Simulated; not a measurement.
The guess for Cd2SeS was made by a generator: random cell by space group and Wyckoff sites (C2/m, No. 12). Its size is a rough estimate.

```
CELL_PARAMETERS angstrom
3.81795 -4.19711 0.00000
3.81795 4.19711 0.00000
-0.20278 0.00000 3.79301
ATOMIC_POSITIONS crystal
Cd 0.77662 0.22338 0.50000
Cd 0.22338 0.77662 0.50000
Se 0.50000 0.50000 0.50000
S 0.50000 0.50000 0.00000
```

Method: DFT PBE, scalar-relativistic, plane waves, PAW. Cutoff 420 eV, Gaussian smearing, Γ-centred meshes. Cell and atoms relax first on a coarse mesh and then on a finer one. In between, the cell is made exact in the group found at 0.06 Å. In metals the finer mesh still leaves noise of several meV/atom or more. The steps can't lower the symmetry of their start. No spin polarisation.

A guess keeps its type if space group and coordination stay and the shape of the cell changes little (axis ratios within about 15 %, angles within 6°); the volume may change.

Problem. Does this structure survive the relaxation?

Solution. It doesn't keep its type. The symmetry stays C2/m (No. 12). The volume per atom shrinks by 17.8 %, from 30.4 to 25.0 Å³. The shortest distance goes from 1.90 Å (Se–S) to 2.72 Å (Cd–S). Counting neighbours within 15 % of an atom's shortest distance, the start has Cd 1, S 2, Se 2 and the end Cd 5, S 6, Se 4. In detail, at the end around Cd lie 2 S at 2.72 Å, 1 Se at 2.81 Å, 2 Cd at 3.05 Å, 2 Se at 3.30 Å and 1 Cd at 3.38 Å; Se is surrounded by 2 S at 2.81 Å, 2 Cd at 2.81 Å and 4 Cd at 3.30 Å; S has 4 Cd at 2.72 Å and 2 Se at 2.81 Å.

```cif
data_structure
_symmetry_space_group_name_H-M 'P 1'
_symmetry_Int_Tables_number 1
_cell_length_a 5.3182
_cell_length_b 5.3182
_cell_length_c 4.2543
_cell_angle_alpha 101.923
_cell_angle_beta 101.923
_cell_angle_gamma 115.655
_cell_volume 99.96
loop_
_atom_site_label
_atom_site_type_symbol
_atom_site_fract_x
_atom_site_fract_y
_atom_site_fract_z
_atom_site_occupancy
Cd1 Cd 0.68763 0.31237 0.50000 1
Cd2 Cd 0.31237 0.68763 0.50000 1
Se1 Se 0.00000 0.00000 0.50000 1
S1 S 0.50000 0.50000 0.00000 1
```

The last run used a 10×10×12 mesh (in the run's order of axes) for its 4-atom cell and Gaussian smearing of 0.10 eV. A structure relaxed within its symmetry needn't be a true minimum. Another cell of Cd2SeS relaxed alike, in P3m1 (a Materials Project cell), lies 0.59 eV/atom lower, so this cell isn't the stable form at this level.

Wall times with 4 atoms in the input, where recorded: PBE single point, 3.2 s; PBE cell relaxation (4 runs), 5.3 s to 4.4 min each. They ran on one thread of Intel Xeon 6975P-C (Granite Rapids). Launch command: `dft run input.yaml --threads 1 --pin off --max-ram 2560MiB --backend cpu --events-out ev --progress --plain --runs-dir out`. Each time covers all that its run computed. The hosts were shared, so the times are rough. The program was a development build.
